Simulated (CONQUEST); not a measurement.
Set up this calculation in CONQUEST 1.3, as the native input.

* Task: single point
* Functional: PBE
* Potentials or basis: PseudoDojo NC PBE, SZ, grid cutoff 150 Ha
* k mesh: 5 × 5 × 5
* Occupations: fermi-dirac, width 0.05 eV
* Spin: no spin polarisation
* Solver: diagonalisation
* SCF tolerance: 1e-06

The system is Sr3SnO.

```xyz
5
Lattice="5.1200 0.0000 0.0000 0.0000 5.1200 0.0000 0.0000 0.0000 5.1200" Properties=species:S:1:pos:R:3 pbc="T T T"
Sn    5.0320    0.0156    0.0029
Sr    5.1133    2.5893    2.5185
Sr    2.5535    5.0862    2.5583
Sr    2.5659    2.5427    5.1164
O     2.5616    2.5867    2.5398
```

The cell isn't the ideal one: atoms moved at random, drawn with an rms of 0.05 Å.

The input as run:

Conquest_input

```
IO.Title Sr3SnO
IO.Coordinates coords.dat
IO.FractionalAtomicCoords T
IO.Iprint 2
IO.Iprint_init 1
General.NumberOfSpecies 3
General.PseudopotentialType hamann
AtomMove.TypeOfRun static
AtomMove.FullStress T
Grid.GridCutoff 150
DM.SolutionMethod diagon
Diag.MPMesh T
Diag.GammaCentred T
Diag.MPMeshX 5
Diag.MPMeshY 5
Diag.MPMeshZ 5
Diag.kT 0.00183747
minE.SCTolerance 1e-6
SC.MaxIters 100
IO.AtomChargeOutput T
%block ChemicalSpeciesLabel
1 118.710 Sn
2 87.620 Sr
3 16.000 O
%endblock
```

coords.dat

```
    9.6753977581     0.0000000000     0.0000000000
    0.0000000000     9.6753977581     0.0000000000
    0.0000000000     0.0000000000     9.6753977581
5
  0.9828180000   0.0030460000   0.0005610000 1 T T T
  0.9986880000   0.5057130000   0.4918950000 2 T T T
  0.4987300000   0.9934040000   0.4996710000 2 T T T
  0.5011600000   0.4966250000   0.9993040000 2 T T T
  0.5003060000   0.5052240000   0.4960520000 3 T T T
```

Potentials or basis: PseudoDojo NC PBE, SZ, grid cutoff 150 Ha.

Command:

```sh
$ Conquest
```

Results of the run:

The pressure is 12.6 GPa. The largest force is 0.723 eV/Å and the band gap on the k mesh is 0.72 eV, direct. The mulliken charges are Sn -2.00; Sr +1.01; O -1.03 e.

Caveat: the atomic basis is small; Mulliken charges move with the basis; spin-orbit coupling is left out, which moves the levels of the heavy elements; an odd mesh through Γ misses points on the zone boundary, where band edges often lie; the basis of atomic orbitals isn't converged, which shifts pressures, moduli and gaps.

It took 34 s on 1 thread of Intel(R) Xeon(R) Platinum 8488C (Sapphire Rapids), with other jobs on the host, peak memory 0.8 GiB.
